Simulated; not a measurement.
# AlP: B interstitial

Level of theory: DFT PBE, scalar-relativistic, plane waves, PAW. (420 eV cutoff, 2×2×2 k-mesh, Gaussian smearing of 0.01 eV, collinear spin in charge 0, +2 alone)

Host crystal, relaxed:

```
CELL_PARAMETERS angstrom
3.88762 0.00000 0.00000
-1.94381 3.36678 0.00000
0.00000 0.00000 6.38084
ATOMIC_POSITIONS crystal
Al 0.33333 0.66667 0.00005
Al 0.66667 0.33333 0.50005
P 0.33333 0.66667 0.37495
P 0.66667 0.33333 0.87495
```

Supercell of 48 atoms, rows in host cell vectors: 0 2 -1; 2 0 -1; -2 -2 -1. Atoms relax at the host's cell, keeping the symmetry that the supercell leaves at the site. The cell is small, so energies carry finite-size errors of tenths of an eV. The host's Kohn–Sham gap is 1.96 eV.

Starting moments were lost in some runs.

Defect: B interstitial, charge +2.

Command:

```bash
dft run input.yaml --threads 4 --pin off --max-ram 10240MiB --backend cpu --events-out ev --progress --plain --runs-dir out
```

The input:

```yaml
crystal:
  lattice:
    - [-3.8876224232, 6.7335595575, -6.3808424256]
    - [7.7752448463, 1.0e-10, -6.3808424256]
    - [-3.8876224231, -6.7335595576, -6.3808424256]
  atoms:
    - { symbol: Al, position: [0.33361462, 0.1674837092, 0.5021680003] }
    - { symbol: Al, position: [1.0023764868, 0.3355407077, 0.6662785253] }
    - { symbol: Al, position: [0.6662785253, 1.0023764868, 0.3355407077] }
    - { symbol: Al, position: [0.4982610138, 0.834467469, 0.6679175723] }
    - { symbol: Al, position: [0.1674837092, 0.5021680003, 0.33361462] }
    - { symbol: Al, position: [0.834467469, 0.6679175723, 0.4982610138] }
    - { symbol: Al, position: [0.5021680003, 0.33361462, 0.1674837092] }
    - { symbol: Al, position: [0.1632366802, 1.0023198822, 0.8420916563], spin: 0.1 }
    - { symbol: Al, position: [0.8420916563, 0.1632366802, 1.0023198822], spin: 0.1 }
    - { symbol: Al, position: [0.3355407077, 0.6662785253, 1.0023764868] }
    - { symbol: Al, position: [1.0023198822, 0.8420916563, 0.1632366802], spin: 0.1 }
    - { symbol: Al, position: [0.6679175723, 0.4982610138, 0.834467469] }
    - { symbol: Al, position: [1.0012616205, 0.1706973686, 0.3331024201] }
    - { symbol: Al, position: [0.6667207602, 0.3355825883, 0.4981231058] }
    - { symbol: Al, position: [0.3331024201, 1.0012616205, 0.1706973686] }
    - { symbol: Al, position: [0.1644495986, 0.8317340642, 0.4981470251] }
    - { symbol: Al, position: [0.8317340642, 0.4981470251, 0.1644495986] }
    - { symbol: Al, position: [0.4981231058, 0.6667207602, 0.3355825883] }
    - { symbol: Al, position: [0.1706973686, 0.3331024201, 1.0012616205] }
    - { symbol: Al, position: [0.8308410959, 1.005332974, 0.6573067669] }
    - { symbol: Al, position: [0.4981470251, 0.1644495986, 0.8317340642] }
    - { symbol: Al, position: [1.005332974, 0.6573067669, 0.8308410959] }
    - { symbol: Al, position: [0.6573067669, 0.8308410959, 1.005332974] }
    - { symbol: Al, position: [0.3355825883, 0.4981231058, 0.6667207602] }
    - { symbol: P, position: [0.2068291088, 0.0428599043, 0.378936075] }
    - { symbol: P, position: [0.8761717342, 0.2134610765, 0.5405561916] }
    - { symbol: P, position: [0.5405561916, 0.8761717342, 0.2134610765] }
    - { symbol: P, position: [0.3729678016, 0.7088229483, 0.5445932646] }
    - { symbol: P, position: [0.0428599043, 0.378936075, 0.2068291088] }
    - { symbol: P, position: [0.7088229483, 0.5445932646, 0.3729678016] }
    - { symbol: P, position: [0.378936075, 0.2068291088, 0.0428599043] }
    - { symbol: P, position: [0.0352296706, 0.8778752496, 0.7198958994], spin: 0.1 }
    - { symbol: P, position: [0.7198958994, 0.0352296706, 0.8778752496], spin: 0.1 }
    - { symbol: P, position: [0.2134610765, 0.5405561916, 0.8761717342] }
    - { symbol: P, position: [0.8778752496, 0.7198958994, 0.0352296706], spin: 0.1 }
    - { symbol: P, position: [0.5445932646, 0.3729678016, 0.7088229483] }
    - { symbol: P, position: [0.8745033766, 0.0442444251, 0.2130522593], spin: 0.1 }
    - { symbol: P, position: [0.54119306, 0.2094608411, 0.3763623197] }
    - { symbol: P, position: [0.2130522593, 0.8745033766, 0.0442444251], spin: 0.1 }
    - { symbol: P, position: [0.040516636, 0.7100449238, 0.3719053041] }
    - { symbol: P, position: [0.7100449238, 0.3719053041, 0.040516636] }
    - { symbol: P, position: [0.3763623197, 0.54119306, 0.2094608411] }
    - { symbol: P, position: [0.0442444251, 0.2130522593, 0.8745033766], spin: 0.1 }
    - { symbol: P, position: [0.7068640054, 0.874359759, 0.5422770707] }
    - { symbol: P, position: [0.3719053041, 0.040516636, 0.7100449238] }
    - { symbol: P, position: [0.874359759, 0.5422770707, 0.7068640054] }
    - { symbol: P, position: [0.5422770707, 0.7068640054, 0.874359759] }
    - { symbol: P, position: [0.2094608411, 0.3763623197, 0.54119306] }
    - { symbol: B, position: [0.9084375739, 0.9084375739, 0.9084375739], spin: 0.1 }
  host:
    lattice:
      - [3.8876224232, 0.0, 0.0]
      - [-1.9438112116, 3.3667797788, 0.0]
      - [0.0, 0.0, 6.3808424256]
    atoms:
      - { symbol: Al, position: [0.3333333333, 0.6666666667, 4.6839e-05] }
      - { symbol: Al, position: [0.6666666667, 0.3333333333, 0.500046839] }
      - { symbol: P, position: [0.3333333333, 0.6666666667, 0.374953161] }
      - { symbol: P, position: [0.6666666667, 0.3333333333, 0.874953161] }
total_charge: 2
basis:
  ecutwfc: 420
  xc_grid: 2
kpoints:
  mp_grid: { grid: [2, 2, 2], shift: [0.0, 0.0, 0.0] }
hamiltonian:
  xc: pbe
scf:
  occupations: { method: gaussian, width: 0.01 }
output:
  forces: true
  stress: false
  eigenvalues: true
  populations: true
  charged_corrections:
    defect_position: [0.94047619, 0.94047619, 0.94047619]
    epsilon: [[10.2174, 0.0, 0.0], [0.0, 10.2174, 0.0], [0.0, 0.0, 10.9907]]
magnetization:
  spin_polarized: true
relax:
  adjacent_minimum: "off"
  f_tol: 0.025
  max_steps: 45
```

From the output:

```
Warning: RAYON_NUM_THREADS=4 ignored (pool sized by the plan → 4); use --threads N
Crystal: 49 atoms, lattice volume = 1002.208 Å³
Basis set: ecut = 420 eV, 19545 PW (Γ), exchange–correlation on 144×144×144 points (8 copies of the dense FFT grid, shifted against one another)
Bands: 146, of which v1, the nominal top of the filled ones, is band 97 counted from 1 (96 counted from 0)
Symmetry: 3 space group operations
Space group: R3 (ITA 146), of the structure as read, at distance tolerance 1.0e-4 Å
k-points: 4 of 8
relax step   1: F+E_penalty+E_count = -31229.71532295 eV  Δ(F+E_penalty+E_count) = +0.000e0 eV  max|allowed force component| = 1.099e0 eV/Å  Δτ_max = 0.0000 Å
relax step   2: F+E_penalty+E_count = -31230.00689278 eV  Δ(F+E_penalty+E_count) = -2.916e-1 eV  max|allowed force component| = 6.850e-1 eV/Å  Δτ_max = 0.1948 Å
relax step   3: F+E_penalty+E_count = -31230.18271831 eV  Δ(F+E_penalty+E_count) = -1.758e-1 eV  max|allowed force component| = 2.937e-1 eV/Å  Δτ_max = 0.1949 Å
relax step   4: F+E_penalty+E_count = -31230.19872355 eV  Δ(F+E_penalty+E_count) = -1.601e-2 eV  max|allowed force component| = 5.030e-2 eV/Å  Δτ_max = 0.0420 Å
relax step   5: F+E_penalty+E_count = -31230.19992351 eV  Δ(F+E_penalty+E_count) = -1.200e-3 eV  max|allowed force component| = 1.430e-2 eV/Å  Δτ_max = 0.0083 Å
SCF converged after 6 iterations
Free energy (F): -31230.199924 eV
E sigma→0 (E₀):  -31230.199924 eV
Fermi energy:    5.873487 eV
```

The relaxation gained 0.48 eV in 5 steps. The run took 110 s on 4 threads of AMD EPYC 7B13 (Zen 3), with other jobs on the host, peak memory 3.6 GiB.